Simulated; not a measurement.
# ZrPt: one contact scaled

The task here is to estimate one member of a computed series from the others.

Computed with an electronic-structure code (DFT PBEsol, with the methods named in each step, unless a step's input says otherwise).

2 further runs of the same task are left out: 1 that didn't finish, 1 set aside as unsound or not needed.

## The starting structure

The structure is cubic, space group Pm-3m (No. 221). Conventional cell: a = 3.360 Å, b = 3.360 Å, c = 3.360 Å, α = 90.00°, β = 90.00°, γ = 90.00°. Zr (site symmetry m-3m) has 8 Pt at 2.91 Å as nearest neighbours. Pt (site symmetry m-3m) is surrounded by 8 Zr at 2.91 Å.

Coordinates:

```cif
data_structure
_symmetry_space_group_name_H-M 'Pm-3m'
_symmetry_Int_Tables_number 221
_cell_length_a 3.3601
_cell_length_b 3.3601
_cell_length_c 3.3601
_cell_angle_alpha 90.000
_cell_angle_beta 90.000
_cell_angle_gamma 90.000
_cell_volume 37.94
loop_
_atom_site_label
_atom_site_type_symbol
_atom_site_symmetry_multiplicity
_atom_site_Wyckoff_symbol
_atom_site_fract_x
_atom_site_fract_y
_atom_site_fract_z
_atom_site_occupancy
Zr1 Zr 1 b 0.50000 0.50000 0.50000 1
Pt1 Pt 1 a 0.00000 0.00000 0.00000 1
```

The file gives the conventional cell by its symmetry; the runs use the cell typed in the input.

Atoms are numbered in the order of the input: Zr1, Pt2.

The first run:

Contents of input.yaml:

```yaml
crystal:
  lattice:
    - [3.360111, 0.0, 0.0]
    - [0.0, 3.360111, 0.0]
    - [0.0, 0.0, 3.360111]
  atoms:
    - { symbol: Zr, position: [0.5, 0.5, 0.5] }
    - { symbol: Pt, position: [0.0, 0.0, 0.0] }
kpoints:
  mp_grid: { grid: [9, 9, 9] }
scf:
  occupations: { method: fermi_dirac, width: 0.05 }
hamiltonian:
  xc: pbesol
  pseudopotentials: { kind: paw }
output:
  forces: true
  stress: true
  eigenvalues: true
  efg: { contact_densities: true }
  populations: true
  write_density: true
  write_potential: true
  elf: true
  volumetric_format: npy
```

Run with:

```
$ dft run input.yaml --threads 1 --pin off --max-ram 2048MiB --backend cpu --events-out ev --progress --plain --runs-dir out
```

Steps of the session up to this table: Shortest bond scaled by 1, PAW; Shortest bond scaled by 0.94, PAW; Shortest bond scaled by 0.88, PAW; Shortest bond scaled by 0.64, PAW; Shortest bond scaled by 0.58, PAW; Shortest bond scaled by 0.58, PAW (source dft).

One table of the session follows, with a row left open; its other results are not shown here.

| method | length (Å) | F from the given length (eV/cell) | force along the bond (eV/Å) | pressure (GPa) | largest force (eV/Å) |
| --- | --- | --- | --- | --- | --- |
| PAW | 1.688 | 12.163 | 50.476 | 134.03 | 50.476 |
| PAW | 1.862 | 5.902 | 24.728 | 74.59 | 24.728 |
| PAW | 2.561 | ? | ? | ? | ? |
| PAW | 2.735 | 0.038 | 0.455 | -5.32 | 0.455 |
| PAW | 2.910 | 0.000 | 0.000 | -6.75 | 0.000 |
| PAW (source dft) | 1.688 | – | 50.660 | 134.78 | 50.660 |

**Question.** Estimate the row for PAW, 2.561.

**Answer.** F from the given length (eV/cell): 0.176; force along the bond (eV/Å): 1.193; pressure (GPa): -0.88; largest force (eV/Å): 1.193.

Limits of these values: Warnings in the runs' records: gradients without spin orbit.

Run times: 6 timed runs behind this (inputs of 2 atoms) took 2.8 to 6.8 s of wall time each (median 4.9 s), on one thread of Intel Xeon 6975P-C (Granite Rapids). The hosts were shared, so the times are rough. The program was a development build.
